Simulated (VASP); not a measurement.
Crystal: TaSe2.

```xyz
3
Lattice="3.5098 0.0000 0.0000 -1.7549 3.0396 0.0000 0.0000 0.0000 6.5996" Properties=species:S:1:pos:R:3 pbc="T T T"
Ta    0.0000    0.0000    0.0000
Se    0.0000    2.0264    1.6275
Se    1.7549    1.0132    4.9721
```

The cell is a database's computed one.

```yaml
Program: VASP 6.6.1
Task: relaxation of cell and atoms
Functional: vdW-DF2
Potentials_or_basis: VASP PAW PBE potentials, release 64 (Ta_pv, Se)
Cutoff: 600 eV
k_mesh: 9 × 9 × 4
Occupations: fermi-dirac, width 0.05 eV
Spin: no spin polarisation
```

At the start: pressure 9.0 GPa; volume 23.47 Å³/atom.

Question: How do energy, volume and symmetry change on relaxing?

Answer: Over 14 steps the energy falls by 59.9 meV/atom and the volume is 25.22 Å³/atom (+7.5 %); space group P-3m1 (No. 164, to 0.05 Å).

The path:
| step | energy change (eV) | largest force (eV/Å) | pressure (GPa) | volume (Å³) |
| --- | --- | --- | --- | --- |
| 1 | 0.0000 | 1.1434 | 9.02 | 70.41 |
| 2 | 0.1541 | 1.5346 | -8.52 | 84.75 |
| 3 | -0.1652 | 0.1786 | -0.12 | 75.92 |
| 4 | -0.1653 | 0.1482 | 0.07 | 75.77 |
| 5 | -0.1653 | 0.1263 | 0.22 | 75.66 |
| 6 | -0.1758 | 0.0299 | 0.15 | 76.05 |
| 7 | -0.1788 | 0.0521 | 0.09 | 76.38 |
| 8 | -0.1788 | 0.0554 | 0.08 | 76.39 |
| 9 | -0.1789 | 0.0055 | -0.21 | 76.55 |
| 10 | -0.1790 | 0.0205 | -0.13 | 76.50 |
| 11 | -0.1792 | 0.0178 | -0.12 | 76.39 |
| 12 | -0.1796 | 0.0088 | -0.07 | 76.04 |
| 13 | -0.1796 | 0.0106 | 0.07 | 75.35 |
| 14 | -0.1798 | 0.0017 | 0.02 | 75.67 |

Final structure:
```xyz
3
Lattice="3.6477 0.0000 0.0000 -1.8239 3.1590 0.0000 0.0000 0.0000 6.5665" Properties=species:S:1:pos:R:3 pbc="T T T"
Ta    0.0000    0.0000    0.0000
Se    0.0000    2.1060    1.6514
Se    1.8239    1.0530    4.9151
```

Caveat: the PAW data sets were made with another functional, which shifts forces and pressure a little.

The vdW-DF2 cell relaxation behind this (3 atoms in its input) took 9 min of wall time on one MPI rank of Intel Xeon 6975P-C (Granite Rapids). Command: `mpirun -np 1 vasp_std > vasp.out`. The host was shared with other jobs, which can slow a run.
